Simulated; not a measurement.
**TaC (Fm-3m): electron–phonon coupling**

How strongly do phonons scatter the electrons of TaC (Fm-3m)?

Method: DFT PBE, scalar-relativistic, plane waves, PAW.

3 further runs of the same task are left out: 3 set aside as unsound or not needed.

### Step 1. The system as given

It takes space group Fm-3m (No. 225, cubic). The conventional cell has a = 4.476 Å, b = 4.476 Å, c = 4.476 Å, α = 90.00°, β = 90.00°, γ = 90.00°. Ta (site symmetry m-3m) is surrounded by 6 C at 2.24 Å. Around C (site symmetry m-3m) lie 6 Ta at 2.24 Å.

Structure file:

```cif
data_structure
_symmetry_space_group_name_H-M 'P 1'
_symmetry_Int_Tables_number 1
_cell_length_a 3.1648
_cell_length_b 3.1648
_cell_length_c 3.1648
_cell_angle_alpha 60.000
_cell_angle_beta 60.000
_cell_angle_gamma 60.000
_cell_volume 22.41
loop_
_atom_site_label
_atom_site_type_symbol
_atom_site_fract_x
_atom_site_fract_y
_atom_site_fract_z
_atom_site_occupancy
Ta1 Ta 0.00000 0.00000 0.00000 1
C1 C 0.50000 0.50000 0.50000 1
```

This cell comes from an earlier session at PBE: 11.207 Å³/atom at 0.00 GPa, on a 14×14×14 mesh, a metal on this mesh.

### Step 2. Electron-phonon coupling, resistivity and closed forms of Tc

File input.yaml:

```yaml
crystal:
  lattice:
    - [0.0, 2.2378321104, 2.2378321104]
    - [2.2378321104, 0.0, 2.2378321104]
    - [2.2378321104, 2.2378321104, 0.0]
  atoms:
    - { symbol: Ta, position: [0.0, 0.0, 0.0] }
    - { symbol: C, position: [0.5, 0.5, 0.5] }
basis:
  ecutwfc: 420
  ecutrho_ratio: 4
kpoints:
  mp_grid: { grid: [14, 14, 14] }
hamiltonian:
  xc: pbe
scf:
  occupations: { method: methfessel_paxton, width: 0.2 }
output: {}
phonons:
  supercell: [2, 2, 2]
  qpath:
    path:
      - [[0.0, 0.0, 0.0], [0.5, 0.0, 0.5], [0.625, 0.25, 0.625]]
      - [[0.375, 0.375, 0.75], [0.0, 0.0, 0.0], [0.5, 0.5, 0.5], [0.5, 0.25, 0.75], [0.5, 0.0, 0.5]]
    npoints: 6
  electrical_resistivity: { mesh: [28, 28, 28], temperatures: [50, 100, 200, 300, 500] }
  superconductivity: { mesh: [28, 28, 28], eliashberg_equations: false }
```

Started as:

```sh
$ dft run input.yaml --threads 8 --pin off --max-ram 15360MiB --backend cpu --events-out ev --progress --plain --runs-dir out
```

Q: Predict the outcome of this session. Wanted: highest frequency; coupling λ, finest mesh; ω_log; Tc, Allen–Dynes, μ* = 0.10.

The runs gave:

| quantity | value |
| --- | --- |
| highest frequency | 664 cm⁻¹ at L |
| coupling λ, finest mesh | 0.84 |
| ω_log | 20.1 meV |
| Tc, Allen–Dynes, μ* = 0.10 | 12.8 K |
| resistivity at 300 K | 16.1 μΩ cm |

No branch is imaginary beyond noise. Points that don't fit the supercell are interpolated, and so may be the highest frequency quoted. With λ = 0.84 the coupling is strong, and Tc spans 5.7 to 14.5 K over the μ* tried; spin fluctuations are left out. A 2×2×2 supercell is small for the couplings. Spin–orbit coupling is left out, though the cell holds Ta; in elements this heavy it can shift levels and gaps by tenths of an eV.

**Sources of the measured values.**

Rietveld refinement of X-ray data from a commercial powder gives $a = 4.4557 \pm 0.0001$ Å at room temperature [1]. A 150 nm sputtered (111) film on sapphire, annealed at 1600 °C, is slightly rhombohedral, with a cell angle of 89.7° [2]; this describes the supported film, not the bulk cubic phase.

Magnetic susceptibility places the superconducting transition at 10.3 K both in loose powder [1] and in a flux-grown single crystal [3]. An s-wave fit to the crystal's specific heat gives a lower 9.7 K [3]. A 3 nm epitaxial (111) film on 4H-SiC has its resistive transition at 9.1 K, which the source considers consistent with stoichiometric cubic TaC [4]. Carbon vacancies, common in this carbide, lower the transition temperature.

The normal-state electronic specific-heat coefficient is $3.1 \pm 0.8$ mJ mol$^{-1}$ K$^{-2}$ for pressed powder [1]. The crystal gives 2.21 mJ mol$^{-1}$ K$^{-2}$, from a fit that left the coefficient free in case part of the sample was not superconducting [3]. Electron-phonon coupling raises this coefficient above the bare band-structure value by a factor $1+\lambda$.

The coupling constant $\lambda$, derived from the McMillan formula with $\mu^* = 0.13$, is $0.65 \pm 0.03$ for the powder [1] and 0.986 for the crystal [3]. With nearly equal transition temperatures, the difference lies in the Debye temperatures used; the larger $\lambda$ rests on a resistive one that is unusually low for so stiff a carbide, and is therefore doubtful.

Sources

[1] "Superconductivity and topological aspects of the rock-salt carbides NbC and TaC" (2020, arXiv:2006.02321)
[2] "Designing low-cost TaC virtual substrates for $Al_xGa_{1-x}N$ epitaxy" (2022, arXiv:2208.11769)
[3] "Superconductivity in centrosymmetric topological superconductor candidate TaC" (2021, arXiv:2102.02003)
[4] "Bottom-up growth of monolayer honeycomb SiC" (2023, arXiv:2301.06498)

Wall time of the runs: PBE single point (2 atoms), 3 s; PBE phonon run, 3 min. They ran on 8 threads of Intel Xeon at 2.5 GHz (Skylake/Cascade Lake). Each time covers all that its run computed. The hosts were shared with other jobs. The program was a development build.
